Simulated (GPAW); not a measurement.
# SnTe (Fm-3m) in GPAW: settings compared, part 2 of 2

GPAW 26.7.0. Earlier steps stand in the parts before.

### 4 Equation of state, TPSS+D4

The input, run.py:

```python
import spglib
from ase import Atoms
from ase.calculators.mixing import SumCalculator
from ase.eos import EquationOfState
from ase.io import Trajectory, read
from ase.units import GPa
from dftd4.ase import DFTD4
from gpaw import GPAW, PW

atoms = read('SnTe.cif')
cell, positions, numbers = spglib.find_primitive(
    (atoms.cell[:], atoms.get_scaled_positions(), atoms.numbers), symprec=1e-4)
atoms = Atoms(numbers, cell=cell, scaled_positions=positions, pbc=True)

traj = Trajectory('eos.traj', 'w')
volumes, energies = [], []
for x in [0.94, 0.96, 0.98, 1.0, 1.02, 1.04, 1.06]:
    a = atoms.copy()
    a.set_cell(atoms.cell * x**(1 / 3), scale_atoms=True)
    calc = GPAW(mode=PW(600),
                xc='MGGA_X_TPSS+MGGA_C_TPSS',
                kpts={'size': (6, 6, 6), 'gamma': True},
                occupations={'name': 'fermi-dirac', 'width': 0.05},
                nbands=19,
                convergence={'density': 1e-05, 'energy': 1e-05},
                eigensolver='davidson',
                maxiter=150,
                txt=f'eos-{x:.2f}.txt')
    a.calc = SumCalculator([calc, DFTD4(method='tpss')])
    energies.append(a.get_potential_energy())
    volumes.append(a.get_volume())
    p = -a.get_stress()[:3].mean() / GPa
    calc.write(f'eos-{x:.2f}.gpw')
    traj.write(a)
    print(f'{x:.2f} {volumes[-1]:10.4f} A^3 {energies[-1]:14.6f} eV {p:9.3f} GPa', flush=True)

v0, e0, B = EquationOfState(volumes, energies, eos='birchmurnaghan').fit()
print(f'V0 = {v0:.4f} A^3, E0 = {e0:.6f} eV, B0 = {B / GPa:.2f} GPa')
```

The input, SnTe.cif:

```cif
data_SnTe
_cell_length_a 6.30170000
_cell_length_b 6.30170000
_cell_length_c 6.30170000
_cell_angle_alpha 90.00000000
_cell_angle_beta 90.00000000
_cell_angle_gamma 90.00000000
_space_group_name_H-M_alt 'Fm-3m'
_space_group_name_Hall '-F 4 2 3'
_space_group_IT_number 225
loop_
_space_group_symop_operation_xyz
'x,y,z'
'-x,-y,-z'
'-y,x,z'
'y,-x,-z'
'-x,-y,z'
'x,y,-z'
'y,-x,z'
'-y,x,-z'
'x,-y,-z'
'-x,y,z'
'-y,-x,-z'
'y,x,z'
'-x,y,-z'
'x,-y,z'
'y,x,-z'
'-y,-x,z'
'z,x,y'
'-z,-x,-y'
'z,-y,x'
'-z,y,-x'
'z,-x,-y'
'-z,x,y'
'z,y,-x'
'-z,-y,x'
'-z,x,-y'
'z,-x,y'
'-z,-y,-x'
'z,y,x'
'-z,-x,y'
'z,x,-y'
'-z,y,x'
'z,-y,-x'
'y,z,x'
'-y,-z,-x'
'x,z,-y'
'-x,-z,y'
'-y,z,-x'
'y,-z,x'
'-x,z,y'
'x,-z,-y'
'-y,-z,x'
'y,z,-x'
'-x,-z,-y'
'x,z,y'
'y,-z,-x'
'-y,z,x'
'x,-z,y'
'-x,z,-y'
'x,y+1/2,z+1/2'
'-x,-y+1/2,-z+1/2'
'-y,x+1/2,z+1/2'
[... 62 lines left out ...]
'-z+1/2,-x,-y+1/2'
'z+1/2,-y,x+1/2'
'-z+1/2,y,-x+1/2'
'z+1/2,-x,-y+1/2'
'-z+1/2,x,y+1/2'
'z+1/2,y,-x+1/2'
'-z+1/2,-y,x+1/2'
'-z+1/2,x,-y+1/2'
'z+1/2,-x,y+1/2'
'-z+1/2,-y,-x+1/2'
'z+1/2,y,x+1/2'
'-z+1/2,-x,y+1/2'
'z+1/2,x,-y+1/2'
'-z+1/2,y,x+1/2'
'z+1/2,-y,-x+1/2'
'y+1/2,z,x+1/2'
'-y+1/2,-z,-x+1/2'
'x+1/2,z,-y+1/2'
'-x+1/2,-z,y+1/2'
'-y+1/2,z,-x+1/2'
'y+1/2,-z,x+1/2'
'-x+1/2,z,y+1/2'
'x+1/2,-z,-y+1/2'
'-y+1/2,-z,x+1/2'
'y+1/2,z,-x+1/2'
'-x+1/2,-z,-y+1/2'
'x+1/2,z,y+1/2'
'y+1/2,-z,-x+1/2'
'-y+1/2,z,x+1/2'
'x+1/2,-z,y+1/2'
'-x+1/2,z,-y+1/2'
'x+1/2,y+1/2,z'
'-x+1/2,-y+1/2,-z'
'-y+1/2,x+1/2,z'
'y+1/2,-x+1/2,-z'
'-x+1/2,-y+1/2,z'
'x+1/2,y+1/2,-z'
'y+1/2,-x+1/2,z'
'-y+1/2,x+1/2,-z'
'x+1/2,-y+1/2,-z'
'-x+1/2,y+1/2,z'
'-y+1/2,-x+1/2,-z'
'y+1/2,x+1/2,z'
'-x+1/2,y+1/2,-z'
'x+1/2,-y+1/2,z'
'y+1/2,x+1/2,-z'
'-y+1/2,-x+1/2,z'
'z+1/2,x+1/2,y'
'-z+1/2,-x+1/2,-y'
'z+1/2,-y+1/2,x'
'-z+1/2,y+1/2,-x'
'z+1/2,-x+1/2,-y'
'-z+1/2,x+1/2,y'
'z+1/2,y+1/2,-x'
'-z+1/2,-y+1/2,x'
'-z+1/2,x+1/2,-y'
'z+1/2,-x+1/2,y'
'-z+1/2,-y+1/2,-x'
'z+1/2,y+1/2,x'
'-z+1/2,-x+1/2,y'
'z+1/2,x+1/2,-y'
'-z+1/2,y+1/2,x'
'z+1/2,-y+1/2,-x'
'y+1/2,z+1/2,x'
'-y+1/2,-z+1/2,-x'
'x+1/2,z+1/2,-y'
'-x+1/2,-z+1/2,y'
'-y+1/2,z+1/2,-x'
'y+1/2,-z+1/2,x'
'-x+1/2,z+1/2,y'
'x+1/2,-z+1/2,-y'
'-y+1/2,-z+1/2,x'
'y+1/2,z+1/2,-x'
'-x+1/2,-z+1/2,-y'
'x+1/2,z+1/2,y'
'y+1/2,-z+1/2,-x'
'-y+1/2,z+1/2,x'
'x+1/2,-z+1/2,y'
'-x+1/2,z+1/2,-y'
loop_
_atom_site_label
_atom_site_type_symbol
_atom_site_symmetry_multiplicity
_atom_site_Wyckoff_symbol
_atom_site_fract_x
_atom_site_fract_y
_atom_site_fract_z
_atom_site_occupancy
Te1 Te 4 b 0.5000000000 0.0000000000 0.0000000000 1
Sn1 Sn 4 a 0.0000000000 0.0000000000 0.0000000000 1
```

Potentials or basis: GPAW PAW data sets (gpaw-data 1.2.1), pw.

Launch:

```sh
$ OMP_NUM_THREADS=1 python run.py
```

The run converged. Its results:

```yaml
Equilibrium_volume: "30.26 Å³/atom (rough: see the caveat)"
Bulk_modulus: 51 GPa (rough)
```

Energy against volume, from the lowest point:
```
volume (Å³/atom)  energy (meV/atom)
          29.404               3.81
          30.030               0.00
          30.656               0.62
          31.281               4.84
          31.907              12.38
          32.532              22.80
          33.158              35.59
```

Caveat: the PAW data sets were made with another functional, which shifts forces and pressure a little.

### 5 Comparison with measurements

Step 2. A measured gap of SnTe is 0.18 eV (direct; 300 K; a printed reference work, textbook); the calculated 0.08 eV misses it by -0.10 eV. Spin-orbit coupling on Sn, Te is left out. The value is that of RPBE on a finite k mesh, which can miss the band edges, without temperature or zero-point motion. Semilocal functionals fall short of measured gaps as a rule.

Step 3. The gap isn't set beside the deposited one, since the derivative discontinuity is missing.
